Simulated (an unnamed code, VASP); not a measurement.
# Sr3SnO: VASP beside the unnamed code

File INCAR:

```
SYSTEM = Sr3SnO
PREC = Accurate
ENCUT = 520
EDIFF = 1E-6
ISMEAR = 0
SIGMA = 0.015
LREAL = .FALSE.
LASPH = .TRUE.
NELM = 100
ALGO = Normal
ISIF = 2
LWAVE = .FALSE.
LCHARG = .FALSE.
GGA = PE
NBANDS = 33
```

KPOINTS

```
regular mesh
0
G
  5 5 5
  0 0 0
```

File POSCAR:

```
Sr3SnO
1.0
    5.1200000000      0.0000000000      0.0000000000
    0.0000000000      5.1200000000      0.0000000000
    0.0000000000      0.0000000000      5.1200000000
Sn Sr O
1 3 1
Direct
    0.0000000000      0.0000000000      0.0000000000
    0.5000000000      0.5000000000      0.0000000000
    0.5000000000      0.0000000000      0.5000000000
    0.0000000000      0.5000000000      0.5000000000
    0.5000000000      0.5000000000      0.5000000000
```

input.yaml

```yaml
crystal:
  lattice:
    - [5.12, 0.0, 0.0]
    - [0.0, 5.12, 0.0]
    - [0.0, 0.0, 5.12]
  atoms:
    - { symbol: Sn, position: [0.0, 0.0, 0.0] }
    - { symbol: Sr, position: [0.5, 0.5, 0.0] }
    - { symbol: Sr, position: [0.5, 0.0, 0.5] }
    - { symbol: Sr, position: [0.0, 0.5, 0.5] }
    - { symbol: O, position: [0.5, 0.5, 0.5] }
hamiltonian:
  xc: pbe
  pseudopotentials: { kind: paw }
kpoints:
  mp_grid: { grid: [5, 5, 5] }
scf:
  occupations: { method: gaussian, width: 0.015 }
output:
  forces: true
  stress: true
  eigenvalues: true
  write_density: true
  write_potential: true
  elf: true
  volumetric_format: npy
```

Alike in both runs: task single point; functional PBE; k mesh 5 × 5 × 5; occupations gaussian, width 0.015 eV; no spin polarisation.

```csv
,VASP,unnamed code
version,VASP 6.6.1,unnamed code
potentials or method,"VASP PAW PBE potentials, release 64 (Sn_d, Sr_sv, O)",unnamed-code PAW
plane-wave cutoff (eV),520,420
valence electrons in the cell,50,50
```

```tsv
	VASP	unnamed code	unnamed code less VASP
gap on the k mesh at the Fermi level (eV)	none	none	-
pressure (GPa)	1.6	1.5	-0.20
```

A gap of «none» marks a metal or a gap that the smearing closes. With one functional, cell and mesh, what is left measures potentials, basis and numerics.

Time and hardware:

- unnamed code: 4.8 s of wall time on 2 threads of an Intel Xeon at 2.5 GHz (Skylake/Cascade Lake), started by `dft run input.yaml --threads 2 --pin off --max-ram 5632MiB --backend cpu --events-out ev --progress --plain --runs-dir out`.

Each time is that of a single run on a host shared with other jobs, which can slow it. A run may also have computed things that aren't shown. The unnamed code was a development build.
